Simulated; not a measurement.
# SrFe2P2: a trial structure relaxed

Aim: relax SrFe2P2 from this start, structure listed in a database for this formula (I4/mmm, No. 139), and see where it ends.

Method: DFT PBE, scalar-relativistic, plane waves, PAW.

### 1 The system as given

It takes space group I4/mmm (No. 139, tetragonal). The conventional cell has a = 3.790 Å, b = 3.790 Å, c = 11.340 Å, α = 90.00°, β = 90.00°, γ = 90.00°. Sr (site symmetry 4/mmm) is surrounded by 8 P at 3.21 Å and 8 Fe at 3.41 Å. Fe (site symmetry -4m2) is surrounded by 4 P at 2.18 Å. P (site symmetry 4mm) has 4 Fe at 2.18 Å and 4 Sr at 3.21 Å in its first shell of neighbours.

As a file:

```cif
data_structure
_symmetry_space_group_name_H-M 'I4/mmm'
_symmetry_Int_Tables_number 139
_cell_length_a 3.7900
_cell_length_b 3.7900
_cell_length_c 11.3404
_cell_angle_alpha 90.000
_cell_angle_beta 90.000
_cell_angle_gamma 90.000
_cell_volume 162.90
loop_
_atom_site_label
_atom_site_type_symbol
_atom_site_symmetry_multiplicity
_atom_site_Wyckoff_symbol
_atom_site_fract_x
_atom_site_fract_y
_atom_site_fract_z
_atom_site_occupancy
Sr1 Sr 2 a 0.00000 0.00000 0.00000 1
Fe1 Fe 4 d 0.00000 0.50000 0.25000 1
P1 P 4 e 0.50000 0.50000 0.15584 1
```

### 2 Probe: one point at the start

File input.yaml:

```yaml
crystal:
  lattice:
    - [-1.895010939, 1.895010939, 5.6702025192]
    - [1.895010939, -1.895010939, 5.6702025192]
    - [1.895010939, 1.895010939, -5.6702025192]
  atoms:
    - { symbol: Sr, position: [0.0, 0.0, 0.0] }
    - { symbol: Fe, position: [0.75, 0.25, 0.5], spin: 4.0 }
    - { symbol: Fe, position: [0.25, 0.75, 0.5], spin: 4.0 }
    - { symbol: P, position: [0.65583807, 0.65583807, 0.0] }
    - { symbol: P, position: [0.34416193, 0.34416193, 0.0] }
basis:
  ecutwfc: 420
kpoints:
  mp_grid: { grid: [6, 6, 6] }
hamiltonian:
  xc: pbe
scf:
  occupations: { method: gaussian, width: 0.1 }
  lower_state_search: "off"
output:
  forces: true
  stress: true
  eigenvalues: true
  populations: true
magnetization:
  spin_polarized: true
```

Command:

```console
> dft run input.yaml --threads 1 --pin off --max-ram 2560MiB --backend cpu --events-out ev --progress --plain --runs-dir out
```

Output, cut to the lines that bear on the results:

```text
Warning: RAYON_NUM_THREADS=1 ignored (pool sized by the plan → 1); use --threads N
[...]
Pseudopotentials: kind: paw
Pseudopotential: Sr, paw, valence charge 10, recommended cutoff 420 eV (normal), Sr.paw
Pseudopotential: Fe, paw, valence charge 16, recommended cutoff 420 eV (normal), Fe.paw
Pseudopotential: P, paw, valence charge 5, recommended cutoff 420 eV (normal), P.paw
Functional definition: PBE
[...]
Crystal: 5 atoms, lattice volume = 81.448 Å³
Basis set: ecut = 420 eV, 1599 PW (Γ), FFT grids on a1+a3, a2+a3, a3, exchange–correlation on 54×54×90 points (8 copies of the dense FFT grid, shifted against one another)
Bands: 36, of which v1, the nominal top of the filled ones, is band 26 counted from 1 (25 counted from 0)
Symmetry: 16 space group operations
Space group: I4/mmm (ITA 139), of the structure as read, at distance tolerance 4.3e-5 Å
Magnetic group: BNS 139.531 (UNI 1191), of the structure as read, at distance tolerance 4.3e-5 Å
k-points: 30 of 216
[...]
Starting moments: Σ|m| = 8 μB on 2 of 5 sites
[...]
SCF iter   1: F=—  HF=-14018.607458 eV  |F-HF|=—  |Δ(HF+E_count)|=         —  Δρ=1.00e-1 (↑1.00e-1 ↓6.33e-2)  dr2=1.66e0  dr2_m=4.73e0  M=4.582 μB ∫|m|=5.128 μB  β_m=0.30  ethr=2.98e-3  ⟨swp⟩=1.0  Hψ=13881  notcnv=0
[...]
spin=Collinear: Kerker preconditioning applied to the charge; magnetization (m = ρ↑ − ρ↓) channel mixes plain (no charge-response kernel on spin).
[...]
WARN: the starting moments were not kept: the SCF closed with an absolute magnetisation of 5.2e-6 μB, where they sum to 8 μB in size (2 sites). That is at most 0.1 of that sum. Measured as dr2_m measures the in/out step, that magnetisation stands 1.1e-11 eV from none, at or under the [...]
SCF converged after 15 iterations
Magnetization: -0.0000 μB (26.0000 up, 26.0000 down)
Absolute magnetization: 0.0000 μB (∫|ρ↑−ρ↓|, with the PAW one-centre terms)
Spin contamination: 0.0000 ħ² per cell (⟨S²⟩ above its minimum at these occupations)
Per-site moments (μB) at R_I (Å): [(1.7263352060075985e-7, 1.3242062754988995), (-1.486055169880716e-6, 0.89725499753798), (-1.4860551698633396e-6, 0.89725499753798), (1.35464725507563e-7, 0.89725499753798), (1.3546472545077954e-7, 0.89725499753798)]
Free energy (F): -14020.756687 eV
[...]
E sigma→0 (E₀):  -14020.751469 eV
Entropy (-TS):   -0.010436 eV (-2.087 meV/atom)
Fermi energy:    12.659562 eV
[...]
--- Forces (eV/Å), atoms counted from 1 ---
  atom   1  Sr     0.00000000    -0.00000000     0.00000000
  atom   2  Fe    -0.00000000     0.00000000    -0.00000000
  atom   3  Fe     0.00000000     0.00000000     0.00000000
  atom   4  P     -0.00000000     0.00000000    -0.49073343
  atom   5  P      0.00000000     0.00000000     0.49073343
[...]
--- Stress (GPa, compression-positive) ---
        3.216407       0.000000       0.000000
        0.000000       3.216407      -0.000000
        0.000000      -0.000000       2.167246
  P = ⅓ Tr σ = 2.8667 GPa (28.667 kbar)
--- Band table (eV; the first three rows and the last of 60) ---
[...]
--- Löwdin populations: 5 sites ---
  site symbol       q [e]    m [muB]
     0     Sr      8.4245     0.0000
     1     Fe     15.8531    -0.0000
     2     Fe     15.8531    -0.0000
     3      P      5.4404     0.0000
     4      P      5.4404     0.0000
  spilling = 0.019012 (of n_electrons = 52.000000)
```

Wall time 22 s (1 thread of Arm Neoverse V1, shared host); peak memory 0.42 GiB.

Per atom:

| atom | Löwdin electrons |
| --- | --- |
| Sr1 | 8.42 |
| Fe2 | 15.85 |
| Fe3 | 15.85 |
| P4 | 5.44 |
| P5 | 5.44 |

The Löwdin counts miss 0.99 of the 52 electrons, which the atomic orbitals do not span, so they are no charges.

Read-out: pressure 2.9 GPa, largest force 0.49 eV/Å, gap on this mesh none (metal). Stress or forces are large, so a loose relaxation on a coarse mesh comes first.

### 3 A loose first relaxation

Edit input.yaml of step 2 so:

```diff
@@ -7,4 +7,4 @@
     - { symbol: Sr, position: [0.0, 0.0, 0.0] }
-    - { symbol: Fe, position: [0.75, 0.25, 0.5], spin: 4.0 }
-    - { symbol: Fe, position: [0.25, 0.75, 0.5], spin: 4.0 }
+    - { symbol: Fe, position: [0.75, 0.25, 0.5] }
+    - { symbol: Fe, position: [0.25, 0.75, 0.5] }
     - { symbol: P, position: [0.65583807, 0.65583807, 0.0] }
@@ -24,4 +24,6 @@
   eigenvalues: true
-  populations: true
-magnetization:
-  spin_polarized: true
+relax:
+  adjacent_minimum: "off"
+  f_tol: 0.04
+  max_steps: 70
+  cell: { stress_tol: 0.4 }
```

Command:

```console
> dft run input.yaml --threads 1 --pin off --max-ram 2560MiB --backend cpu --events-out ev --progress --plain --runs-dir out
```

Output:

```text
Warning: RAYON_NUM_THREADS=1 ignored (pool sized by the plan → 1); use --threads N
basis.fft_grid_basis auto: the FFT boxes are laid along the combinations [[1, 0, 1], [0, 1, 1], [0, 0, 1]] of the cell's own vectors, 3.790, 3.790 and 6.272 Å long. The dense box has 27×27×45 points. Along the cell's own vectors, as sized, it would have 45×45×45, 2.78 times as many. Of the 16 symmetry operations that the crystal satisfies within crystal.symmetry.tolerance (time reversal apart; of a slab, those that keep its plane) the dense box along the cell's own vectors carries 16, and the one as laid loses 12 of those. basis.fft_grid_basis: typed keeps the cell's own vectors: state it where this run's energies or levels are differenced outside the engine with another run's, or held beside a run that keeps those vectors.
Engine: dft, aarch64-unknown-linux-gnu
[... 5 set-up lines as earlier in the session ...]
  parameter kappa = 0.804
  parameter beta = 0.06672455060314922
  exchange = pbe_x(kappa = kappa, mu = beta*pi^2/3)
  correlation = pbe_c(beta = beta)
Crystal: 5 atoms, lattice volume = 81.448 Å³
Basis set: ecut = 420 eV, 1599 PW (Γ), FFT grids on a1+a3, a2+a3, a3, exchange–correlation on 54×54×90 points (8 copies of the dense FFT grid, shifted against one another)
Bands: 32, of which v1, the nominal top of the filled ones, is band 26 counted from 1 (25 counted from 0)
[... 2 set-up lines as earlier in the session ...]
k-points: 30 of 216
Non-local potential: Sr, projectors of the file, l = 0: 3, l = 1: 2, l = 2: 2
Non-local potential: Fe, projectors of the file, l = 0: 3, l = 1: 2, l = 2: 3, l = 3: 1
Non-local potential: P, projectors of the file, l = 0: 2, l = 1: 2, l = 2: 2
PAW form: soft (Blöchl's): semilocal exchange-correlation on the pseudo side does not see the compensation charge
PAW one-centre angular grid: Sr, 110 points (default); XC on 64 Gauss nodes
PAW one-centre angular grid: Fe, 590 points (default); XC on 64 Gauss nodes
PAW one-centre angular grid: P, 110 points (default); XC on 64 Gauss nodes
Initial density: superposition of atomic densities (neutral atoms: chi_scale 0, normalization atom), corrected by the library's trained network
Initial wavefunctions: pseudopotential atomic-orbital guess
Functional: x = pbe(κ = 0.804, μ = 0.2195149727645171), c = pbe(β = 0.06672455060314922)
SCF iter   1: F=—  HF=-14020.753946 eV  |F-HF|=—  |Δ(HF+E_count)|=         —  Δρ=3.83e-3  dr2=1.40e-2  ethr=1.77e-3  ⟨swp⟩=7.7  Hψ=4798  notcnv=0
preconditioner: auto → Kerker (q_TF=auto, 2.532 Å⁻¹)  [metal: Δε(μ)=0.090 eV  Ē_g=8.458 eV  σ=0.100 eV  W_gap=0.41  n_scr=24 (ndim 8)  ℏωp=24.0 eV  f_vac=0.000  D(μ)=2.08/eV (n_scr^D=10)]
SCF iter   2: F=—  HF=-14020.756783 eV  |F-HF|=—  |Δ(HF+E_count)|=   2.84e-3  Δρ=1.28e-3  dr2=7.18e-4  ethr=2.70e-5  ⟨swp⟩=2.0  Hψ=1525  notcnv=0  defer=1
SCF iter   3: F=—  HF=-14020.756710 eV  |F-HF|=—  |Δ(HF+E_count)|=   7.28e-5  Δρ=6.29e-4  dr2=2.39e-4  ethr=1.38e-6  ⟨swp⟩=2.3  Hψ=1406  notcnv=0  defer=1
SCF iter   4: F=—  HF=-14020.756694 eV  |F-HF|=—  |Δ(HF+E_count)|=   1.65e-5  Δρ=1.34e-4  dr2=1.21e-5  ethr=4.59e-7  ⟨swp⟩=2.1  Hψ=1339  notcnv=0  defer=1
SCF iter   5: F=—  HF=-14020.756686 eV  |F-HF|=—  |Δ(HF+E_count)|=   7.08e-6  Δρ=4.84e-5  dr2=1.82e-6  ethr=2.33e-8  ⟨swp⟩=2.2  Hψ=1380  notcnv=0  defer=1
SCF iter   6: F=—  HF=-14020.756687 eV  |F-HF|=—  |Δ(HF+E_count)|=   2.55e-7  Δρ=8.53e-6  dr2=1.17e-7  ethr=3.50e-9  ⟨swp⟩=2.1  Hψ=1265  notcnv=0  defer=1
SCF iter   7: F=-14020.756687 eV  HF=-14020.756687 eV  |F-HF|=9.92e-9  |Δ(HF+E_count)|=   1.99e-8  Δρ=3.04e-6  dr2=1.85e-8  ethr=1.92e-10  ⟨swp⟩=10.1  Hψ=4522  notcnv=0
SCF 1 converged in 7 iterations: F = -14020.756687 eV  dr2 = 1.85e-8
relax step   1: F+E_penalty+E_count = -14020.75668675 eV  Δ(F+E_penalty+E_count) = +0.000e0 eV  max|allowed force component| = 4.907e-1 eV/Å  Δτ_max = 0.0000 Å  P = +2.867 GPa  Ω = 81.448 Å³  (7 SCF iters, dr2 threshold 1.00e-7 eV, accepted)
Crystal: 5 atoms, lattice volume = 82.077 Å³
Basis set: ecut = 420 eV, 1607 PW (Γ), FFT grids on a1+a3, a2+a3, a3, exchange–correlation on 54×54×90 points (8 copies of the dense FFT grid, shifted against one another)
Initial density: handed on by an earlier stage of this run
Initial wavefunctions: those handed on with the density
iter 1 solved again at ethr=1.39e-6 eV; its pass at ethr=3.10e-3 eV (dr2=7.24e-4 eV) is discarded
SCF iter   1: F=—  HF=-14020.774109 eV  |F-HF|=—  |Δ(HF+E_count)|=         —  Δρ=1.31e-3  dr2=7.88e-4  ethr=1.39e-6  ⟨swp⟩=3.0  Hψ=5181  notcnv=0
preconditioner: auto → Kerker (q_TF=auto, 2.528 Å⁻¹)  [metal: Δε(μ)=0.017 eV  Ē_g=8.402 eV  σ=0.100 eV  W_gap=0.10  n_scr=24 (ndim 8)  ℏωp=23.9 eV  f_vac=0.000  D(μ)=2.09/eV (n_scr^D=10)]
SCF iter   2: F=—  HF=-14020.773947 eV  |F-HF|=—  |Δ(HF+E_count)|=   1.62e-4  Δρ=5.42e-4  dr2=2.34e-4  ethr=1.39e-6  ⟨swp⟩=2.2  Hψ=1152  notcnv=0
SCF iter   3: F=—  HF=-14020.773905 eV  |F-HF|=—  |Δ(HF+E_count)|=   4.23e-5  Δρ=1.54e-4  dr2=4.46e-5  ethr=4.50e-7  ⟨swp⟩=2.0  Hψ=1149  notcnv=0
SCF iter   4: F=—  HF=-14020.773897 eV  |F-HF|=—  |Δ(HF+E_count)|=   7.56e-6  Δρ=5.62e-5  dr2=4.26e-6  ethr=8.58e-8  ⟨swp⟩=2.2  Hψ=1396  notcnv=0
SCF iter   5: F=—  HF=-14020.773897 eV  |F-HF|=—  |Δ(HF+E_count)|=   2.12e-7  Δρ=2.88e-5  dr2=5.20e-7  ethr=8.19e-9  ⟨swp⟩=2.0  Hψ=1236  notcnv=0
SCF iter   6: F=-14020.773897 eV  HF=-14020.773897 eV  |F-HF|=1.30e-7  |Δ(HF+E_count)|=   2.69e-8  Δρ=1.52e-5  dr2=1.41e-7  ethr=9.62e-10  ⟨swp⟩=7.3  Hψ=4285  notcnv=0
SCF 2 converged in 6 iterations: F = -14020.773897 eV  dr2 = 1.41e-7
relax step   2: F+E_penalty+E_count = -14020.77389695 eV  Δ(F+E_penalty+E_count) = -1.721e-2 eV  max|allowed force component| = 2.180e-1 eV/Å  Δτ_max = 0.0123 Å  P = +1.261 GPa  Ω = 82.077 Å³  energy of the carried Pulay correction = -1.686e-4 eV  (6 SCF iters, dr2 threshold 5.00e-7 eV, accepted)
Crystal: 5 atoms, lattice volume = 82.589 Å³
Basis set: ecut = 420 eV, 1623 PW (Γ), FFT grids on a1+a3, a2+a3, a3, exchange–correlation on 54×54×90 points (8 copies of the dense FFT grid, shifted against one another)
iter 1 solved again at ethr=9.24e-7 eV; its pass at ethr=3.10e-3 eV (dr2=4.81e-4 eV) is discarded
SCF iter   1: F=—  HF=-14020.778288 eV  |F-HF|=—  |Δ(HF+E_count)|=         —  Δρ=1.06e-3  dr2=5.15e-4  ethr=9.24e-7  ⟨swp⟩=3.0  Hψ=5156  notcnv=0
preconditioner: auto → Kerker (q_TF=auto, 2.526 Å⁻¹)  [metal: Δε(μ)=0.022 eV  Ē_g=8.360 eV  σ=0.100 eV  W_gap=0.12  n_scr=24 (ndim 8)  ℏωp=23.8 eV  f_vac=0.000  D(μ)=2.10/eV (n_scr^D=10)]
SCF iter   2: F=—  HF=-14020.778180 eV  |F-HF|=—  |Δ(HF+E_count)|=   1.08e-4  Δρ=4.31e-4  dr2=1.55e-4  ethr=9.24e-7  ⟨swp⟩=2.2  Hψ=1161  notcnv=0
SCF iter   3: F=—  HF=-14020.778147 eV  |F-HF|=—  |Δ(HF+E_count)|=   3.29e-5  Δρ=1.25e-4  dr2=3.22e-5  ethr=2.99e-7  ⟨swp⟩=2.1  Hψ=1169  notcnv=0
SCF iter   4: F=—  HF=-14020.778142 eV  |F-HF|=—  |Δ(HF+E_count)|=   5.13e-6  Δρ=4.31e-5  dr2=2.61e-6  ethr=6.20e-8  ⟨swp⟩=2.1  Hψ=1258  notcnv=0
iter 5 did not close the SCF: its close was put off for the readings that it lacked (scf_convergence_deferred on its scf_iter line)
SCF iter   5: F=-14020.778142 eV  HF=-14020.778142 eV  |F-HF|=1.80e-7  |Δ(HF+E_count)|=   1.29e-7  Δρ=2.09e-5  dr2=3.11e-7  ethr=5.02e-9  ⟨swp⟩=2.0  Hψ=1227  notcnv=0
SCF iter   6: F=-14020.778142 eV  HF=-14020.778142 eV  |F-HF|=1.14e-7  |Δ(HF+E_count)|=   1.80e-8  Δρ=1.30e-5  dr2=1.21e-7  ethr=5.98e-10  ⟨swp⟩=4.6  Hψ=4413  notcnv=0
SCF 3 converged in 6 iterations: F = -14020.778142 eV  dr2 = 1.21e-7
relax step   3: F+E_penalty+E_count = -14020.77814184 eV  Δ(F+E_penalty+E_count) = -4.245e-3 eV  max|allowed force component| = 8.351e-3 eV/Å  Δτ_max = 0.0097 Å  P = +0.047 GPa  Ω = 82.589 Å³  energy of the carried Pulay correction = -3.049e-4 eV  (6 SCF iters, dr2 threshold 5.00e-7 eV, accepted)
Initial wavefunctions: pseudopotential atomic-orbital guess (no wavefunctions were taken with the density)
iter 1 solved again at ethr=5.67e-6 eV; its pass at ethr=3.10e-3 eV (dr2=2.95e-3 eV) is discarded
SCF iter   1: F=—  HF=-14020.777268 eV  |F-HF|=—  |Δ(HF+E_count)|=         —  Δρ=4.74e-4  dr2=3.90e-6  ethr=5.67e-6  ⟨swp⟩=3.1  Hψ=7014  notcnv=0
eigensolver tolerance schedule: the retry pair's looser diagonalisation over-reported the residual by 755.03 of it (diagonalisation noise at an unbounded share of the residual, at the tolerance the schedule requests for it); recorded, not acted on — ethr = c·dr2/N_el stays at c = 1.0e-1
preconditioner: auto → Kerker (q_TF=auto, 2.526 Å⁻¹)  [metal: Δε(μ)=0.021 eV  Ē_g=8.362 eV  σ=0.100 eV  W_gap=0.11  n_scr=24 (ndim 8)  ℏωp=23.8 eV  f_vac=0.000  D(μ)=2.10/eV (n_scr^D=10)]
SCF iter   2: F=—  HF=-14020.778159 eV  |F-HF|=—  |Δ(HF+E_count)|=   8.91e-4  Δρ=2.41e-4  dr2=1.27e-6  ethr=7.50e-9  ⟨swp⟩=3.1  Hψ=2188  notcnv=0
SCF iter   3: F=—  HF=-14020.778461 eV  |F-HF|=—  |Δ(HF+E_count)|=   3.02e-4  Δρ=2.11e-5  dr2=7.22e-8  ethr=2.44e-9  ⟨swp⟩=2.5  Hψ=1418  notcnv=0
SCF iter   4: F=—  HF=-14020.778462 eV  |F-HF|=—  |Δ(HF+E_count)|=   1.58e-6  Δρ=2.28e-6  dr2=6.67e-9  ethr=1.39e-10  ⟨swp⟩=2.0  Hψ=1352  notcnv=0
iter 5 did not close the SCF: its close was put off for the readings that it lacked (scf_convergence_deferred on its scf_iter line)
SCF iter   5: F=-14020.778462 eV  HF=-14020.778462 eV  |F-HF|=4.64e-10  |Δ(HF+E_count)|=   2.78e-9  Δρ=8.70e-7  dr2=1.83e-9  ethr=1.28e-11  ⟨swp⟩=2.1  Hψ=1316  notcnv=0
SCF iter   6: F=-14020.778462 eV  HF=-14020.778462 eV  |F-HF|=2.04e-10  |Δ(HF+E_count)|=  4.95e-10  Δρ=5.93e-7  dr2=3.30e-10  ethr=3.53e-12  ⟨swp⟩=4.7  Hψ=4405  notcnv=0
SCF 4 converged in 6 iterations: F = -14020.778462 eV  dr2 = 3.30e-10
relax step   4: F+E_penalty+E_count = -14020.77846230 eV  Δ(F+E_penalty+E_count) = -3.205e-4 eV  max|allowed force component| = 7.959e-3 eV/Å  Δτ_max = 0.0000 Å  P = +0.052 GPa  Ω = 82.589 Å³  stress off target by 6.40e-2 GPa  SCF on the basis re-selected at this cell (its energy is not comparable with the rows above)  (6 SCF iters)
basis re-selected at this cell: Δ(F+E_penalty+E_count) = -3.205e-4 eV, ΔP = +0.005 GPa vs the last step (what re-selecting the basis moved, of the pressure what is left beyond the Pulay correction that the steps carried, after the strain that the cell walked since its last selection, with what the two solves' SCF thresholds leave and, on support functions, any second-order correction that the steps lacked; it is no measure of the basis error at this ecutwfc). This SCF's stress stands 6.40e-2 GPa from its target on what of the cell is left free (relax.cell.stress_tol is 4.00e-1 GPa) and its largest allowed force component is 7.96e-3 eV/Å (relax.f_tol is 4.00e-2 eV/Å): within both
SCF converged after 6 iterations
Free energy (F): -14020.778462 eV
Harris-Foulkes:  -14020.778462 eV  (|F-HF|=2.04e-10)
Internal energy: -14020.767954 eV  (E = F + TS)
E sigma→0 (E₀):  -14020.773208 eV
Entropy (-TS):   -0.010508 eV (-2.102 meV/atom)
Fermi energy:    12.434582 eV
--- Per-component energies (eV) ---
  E_band       = -614.641648
  E_kinetic    = 1107.727832
  E_local      = -7675.994451  (includes V_loc(G=0)·N_el)
  E_nonlocal   = 697.685769
  E_hartree    = 3250.987385
  E_xc         = -538.704863
  E_vxc        = -596.152570  (∫ρ·V_xc dr)
  E_paw        = -6563.304663  (= ΣΔE_a)
  E_vpaw       = -649.886328  (= ΣTr[D̂ρ^β])
  E_aug_tail   = 0.001720  (compensation charges beyond the density's cutoff)
  E_ewald      = -4299.166682
  E_smearing   = -0.010508  (= −TS)
  E_closure    = -0.000000  (closes the sum)
  Σ components = -14020.778462   (vs F -14020.778462, Δ=0.00e0)
--- Forces (eV/Å), atoms counted from 1 ---
  atom   1  Sr     0.00000000     0.00000000     0.00000000
  atom   2  Fe    -0.00000000     0.00000000     0.00000000
  atom   3  Fe     0.00000000    -0.00000000     0.00000000
  atom   4  P      0.00000000    -0.00000000    -0.00795859
  atom   5  P      0.00000000     0.00000000     0.00795859
  max |Σ_I F_I| component: 3.47e-18 eV/Å
--- Stress (GPa, compression-positive) ---
        0.063984       0.000000      -0.000000
        0.000000       0.063984       0.000000
        0.000000       0.000000       0.028067
  P = ⅓ Tr σ = 0.0520 GPa (0.520 kbar)
--- Band table (eV; the first three rows and the last of 30) ---
  k-point 0: bands = ["-74.2189", "-74.1963", "-40.4621", "-40.4621", "-40.3501", "-40.3501", "-40.1561", "-40.1302", "-22.8183", "-4.9037", "-4.7843", "-4.7843", "-0.1531", "2.1241", "6.8104", "8.2495", "8.6127", "8.6127", "9.2265", "9.2265", "9.5673", "11.6312", "11.7565", "12.1020", "12.4118", "12.4118", "13.0808", "13.3980", "15.3480", "15.3480", "15.9811", "16.3038"]
  k-point 1: bands = ["-74.2161", "-74.1991", "-40.4660", "-40.4314", "-40.3821", "-40.3472", "-40.1527", "-40.1333", "-22.8067", "-4.8962", "-4.8660", "-4.8629", "0.3177", "2.0800", "7.2102", "8.0519", "8.3146", "8.5077", "8.7296", "9.2900", "9.8370", "11.4730", "11.7846", "11.7891", "11.9146", "12.0127", "13.1718", "13.3042", "14.0414", "15.6047", "16.2140", "16.7451"]
  k-point 2: bands = ["-74.2104", "-74.2048", "-40.4737", "-40.4458", "-40.3697", "-40.3415", "-40.1460", "-40.1396", "-22.7837", "-5.0491", "-5.0163", "-4.8005", "1.2871", "2.0819", "6.7310", "6.9552", "8.6138", "8.9553", "8.9694", "9.4106", "10.0591", "10.9116", "11.1735", "11.2542", "11.5058", "11.8927", "12.6359", "13.3722", "13.5666", "13.6212", "16.4554", "16.7850"]
  k-point 29: bands = ["-74.2189", "-74.1963", "-40.4621", "-40.4621", "-40.3501", "-40.3501", "-40.1561", "-40.1302", "-22.8180", "-4.9534", "-4.7839", "-4.7839", "0.3160", "1.5389", "7.0560", "8.4321", "8.5200", "8.5200", "9.2891", "9.2891", "9.5737", "11.1998", "12.1278", "12.3445", "12.5888", "12.5888", "13.0808", "13.2093", "14.2852", "15.4234", "15.4234", "16.3475"]
--- Relaxed structure (3 steps of the walk, 3 accepted, 1 SCFs on fresh bases) ---
  F+E_penalty+E_count = -14020.77846230 eV   max|allowed force component| = 7.959e-3 eV/Å   (the final SCF, on the basis selected at the relaxed cell)
  cell:  # Å, volume = 82.5890 Å³
    - [-1.9063411173951184, 1.9063411173951184, 5.681471855814813]
    - [1.9063411173951184, -1.9063411173951184, 5.681471855814813]
    - [1.9063411173951184, 1.9063411173951184, -5.681471855814813]
  atoms:
    - { symbol: Sr, position: [-9.1781032693426e-20, -9.178103269342666e-20, -5.891456833627152e-34] }
    - { symbol: Fe, position: [0.75, 0.25000000000000006, 0.5] }
    - { symbol: Fe, position: [0.25000000000000006, 0.75, 0.5] }
    - { symbol: P, position: [0.6538962512716743, 0.6538962512716743, 1.1830823652203767e-34] }
    - { symbol: P, position: [0.34610374872832583, 0.34610374872832583, 1.1304550210697021e-34] }
```

It took 24 s on 1 thread of Arm Neoverse V1, shared host; peak memory 0.39 GiB.

The steps of the relaxation:

```csv
step,energy from step 1 (eV/cell),largest force component (eV/Å),pressure (GPa),volume (Å³)
1,0.0000,0.4907,2.87,81.45
2,-0.0172,0.2180,1.26,82.08
3,-0.0215,0.0084,0.05,82.59
4,-0.0218,0.0080,0.05,82.59
```

Step 1 is the start. Step 4 repeats the geometry before it on a plane-wave basis chosen anew for that cell, so its energy need not be comparable with the rows above.

Lengths and angles in the start's conventional setting:

|  | before | after | change |
| --- | --- | --- | --- |
| a (Å) | 3.790 | 3.813 | +0.6 % |
| b (Å) | 3.790 | 3.813 | +0.6 % |
| c (Å) | 11.340 | 11.363 | +0.2 % |
| volume (Å³/atom) | 16.29 | 16.52 | +1.4 % |
| shortest distance (Å) | 2.175 | 2.197 | +1.0 % |
| space group (0.01 Å) | I4/mmm | I4/mmm | same |

The run keeps the 16 symmetry operations of the start, so it could not have lowered the symmetry.

[end of part 1 of 2]
